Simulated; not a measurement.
The system is HfN.

```
Hf N
1.0
     0.00000    2.25600    2.25600
     2.25600    0.00000    2.25600
     2.25600    2.25600    0.00000
Hf N
1 1
Direct
  0.00000 0.00000 0.00000
  0.50000 0.50000 0.50000
```

Program: an electronic-structure code. Alike in all runs: cell as given.

Problem. Order these runs on this cell by their pressure, lowest first.
A. level r2SCAN; potentials or basis all-electron LAPW, scalar-relativistic; spin off; k mesh 10 × 10 × 10; cutoff (eV) 344; smearing fermi-dirac 0.05 eV; basis error allowed 0.001 eV/atom
B. level PBEsol; potentials or basis all-electron LAPW, scalar-relativistic; spin off; k mesh 10 × 10 × 10; cutoff (eV) 343; smearing fermi-dirac 0.05 eV; basis error allowed 0.001 eV/atom
C. level PBE; potentials or basis all-electron LAPW, scalar-relativistic; spin off; k mesh 7 × 7 × 7; cutoff (eV) 317; smearing fermi-dirac 0.04 eV; basis error allowed 0.002 eV/atom
D. level RPBE; potentials or basis all-electron LAPW, scalar-relativistic; spin off; k mesh 10 × 10 × 10; cutoff (eV) 343; smearing gaussian 0.05 eV; basis error allowed 0.001 eV/atom
E. level LDA; potentials or basis all-electron LAPW, relativistic spinors; spin SOC, no magnetisation; k mesh 7 × 7 × 7; cutoff (eV) 343; smearing fermi-dirac 0.05 eV; basis error allowed 0.001 eV/atom

Solution. E (-8.3 GPa), B (-1.9 GPa), A (2.6 GPa), C (6.9 GPa), D (11.3 GPa).

Caveats: the k mesh is thin for a metal, which can move the energy by tens of meV per atom (some runs).

Not every run made on this cell is shown here.

Wall time of the runs with 2 atoms in the input: PBE single point, 3.2 s; RPBE single point, 8 s; r2SCAN band structure, 17 s; PBEsol band structure, 17 s; LDA band structure with spin-orbit coupling, 98 s. They ran on one thread of various AMD EPYC, Arm Neoverse and Intel Xeon processors. The times give a sense of scale, and aren't a controlled comparison. The hosts were shared with other jobs. The program was a development build.
